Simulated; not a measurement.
# BAs with Se replacing As — gradients around a point defect

Defect: Se replacing As, cell charge +1, 54 atoms; a supercell of BAs (zinc blende type, F-43m) built from an entry of the Crystallography Open Database (COD), with all atoms left at the host's positions.

Space group F-43m (No. 216); a = 14.3310 Å.

```
site  Wyckoff  site symmetry       x       y       z
  B1      16e            .3m  0.4167  0.0833  0.4167
  B3      24g           2.mm  0.7500  0.0833  0.7500
  B5      48h            ..m  0.7500  0.9167  0.5833
 B14       4d           -43m  0.7500  0.7500  0.7500
 B18      16e            .3m  0.0833  0.5833  0.9167
  Se       4a           -43m  0.5000  0.0000  0.5000
As29      48h            ..m  0.6667  0.0000  0.6667
As32      16e            .3m  0.8333  0.8333  0.6667
As36      16e            .3m  0.1667  0.6667  0.8333
As42      24f           2.mm  0.0000  0.6667  0.0000
```

One atom of each set is listed; the run and its k-mesh use a cell of 54 atoms with edges of 10.13, 10.13, 10.13 Å.

Method: Kohn–Sham DFT, PBE, plane waves and PAW, scalar-relativistic, 420 eV cutoff, Γ-centred 2×2×2 k-points, Fermi–Dirac smearing 0.01 eV, cell charge +1.

Conventions: |V_zz| ≥ |V_yy| ≥ |V_xx|, η = (V_xx − V_yy)/V_zz, C_Q = eQV_zz/h.

Moments used: Q(11B) = 40.59 mb; Q(75As) = 311.0 mb. A dash for C_Q marks nuclei without such a moment.

**Question.** List the sites by distance from the defect with their parameters.

**Answer.** The run is not spin-polarised.

| site | atoms alike | distance (Å) | V_zz (10²¹ V/m²) | η | C_Q (MHz) |
| --- | --- | --- | --- | --- | --- |
| Se | 1 | 0.00 | 0.00 | – | – |
| B1 | 4 | 2.07 | 1.21 | 0.00 | 1.19 |
| As29 | 12 | 3.38 | 2.99 | 0.21 | 22.5 |
| B5 | 12 | 3.96 | -0.069 | 0.62 | -0.068 |
| As42 | 6 | 4.78 | -0.36 | 0.83 | -2.69 |
| B3 | 6 | 5.21 | 0.14 | 0.83 | 0.140 |
| As36 | 4 | 5.85 | -0.63 | 0.00 | -4.77 |
| As32 | 4 | 5.85 | -0.58 | 0.00 | -4.40 |
| B18 | 4 | 6.21 | 0.017 | 0.00 | 0.016 |
| B14 | 1 | 6.21 | 0.00 | – | 0 |

In the pure host every site is cubic and has no gradient, so all of these come from the defect and its images; values under about 0.05 can also be numerical noise.

The impurity has 4 B at 2.07 Å.

The defect repeats with the cell of 54 atoms, so it feels its images. B3, As36, As32, B18 and B14 lie about as near to a second image as to the first, so V_zz and η there (zeros too) aren't those beside a lone defect. A uniform background compensates the cell's charge. The neighbours have not yet relaxed around the defect (largest force 0.55 eV/Å), and relaxing can change the values around it severalfold.

Cost: the run behind this (54 atoms in its input) took 1.8 min on one thread of Arm Neoverse V2. Command: `dft run input.yaml --threads 1 --pin off --max-ram 3072MiB --backend cpu --events-out ev --progress --plain --runs-dir out`. The machine was shared with other jobs. The program was a development build.
